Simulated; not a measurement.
ScPd₃: pressure against volume, fitted

```xyz
4
Lattice="3.9690 0.0000 0.0000 0.0000 3.9690 0.0000 0.0000 0.0000 3.9690" Properties=species:S:1:pos:R:3 pbc="T T T"
Sc    0.0000    0.0000    0.0000
Pd    0.0000    1.9845    1.9845
Pd    1.9845    0.0000    1.9845
Pd    1.9845    1.9845    0.0000
```

Atoms are numbered in the order listed.

The conventional cell has a = 3.969 Å, b = 3.969 Å, c = 3.969 Å, α = 90.00°, β = 90.00°, γ = 90.00°. Sc (atom 1) has 12 Pd at 2.81 Å as nearest neighbours. Around Pd (atom 2) lie 4 Sc at 2.81 Å and 8 Pd at 2.81 Å.

The cell comes from COD entry 1523568, which wasn't checked; take it as a given geometry.

Spin polarisation is left out, and whether a magnetic state lies lower isn't shown here.

Theory: DFT, PBEsol, all-electron LAPW, scalar-relativistic.

Numerical set-up: a Γ-centred 8×8×8 k mesh, Fermi–Dirac smearing of 0.05 eV, basis error target 1 meV/atom, no spin polarisation.

The cell is scaled evenly. Fractional coordinates are held (clamped ions).

| V (Å³/atom) | P (GPa) |
| --- | --- |
| 14.693 | 7.72 |
| 15.006 | 3.60 |
| 15.318 | -0.05 |
| 15.475 | -1.72 |
| 15.631 | -3.29 |
| 15.787 | -4.77 |
| 15.943 | -6.16 |
| 16.569 | -10.95 |

Q: Fit a third-order Birch–Murnaghan curve to the pressures.

A: P = (3B0/2)(y^(7/2) − y^(5/2))[1 + (3/4)(B0′ − 4)(y − 1)] with y = (V0/V)^(2/3) fits within 0.01 GPa for V0 = 15.313 Å³/atom, B0 = 168.6 GPa and B0′ = 4.92.

Q: Predict the pressure at the withheld volume, 16.256 Å³/atom.

A: There y = 0.9610, so the fit gives -8.70 GPa; the run gave -8.70 GPa.

Time and hardware: 9 timed runs behind this (inputs of 4 atoms) took 29 s to 2 min of wall time each (median 44 s), on one thread of Intel Xeon 6975P-C (Granite Rapids) or Intel Xeon at 2.5 GHz (Skylake/Cascade Lake). Launch command: `dft run input.yaml --threads 1 --pin off --max-ram 4096MiB --backend cpu --events-out ev --progress --plain --runs-dir out`. The hosts were shared, and the program was a development build.
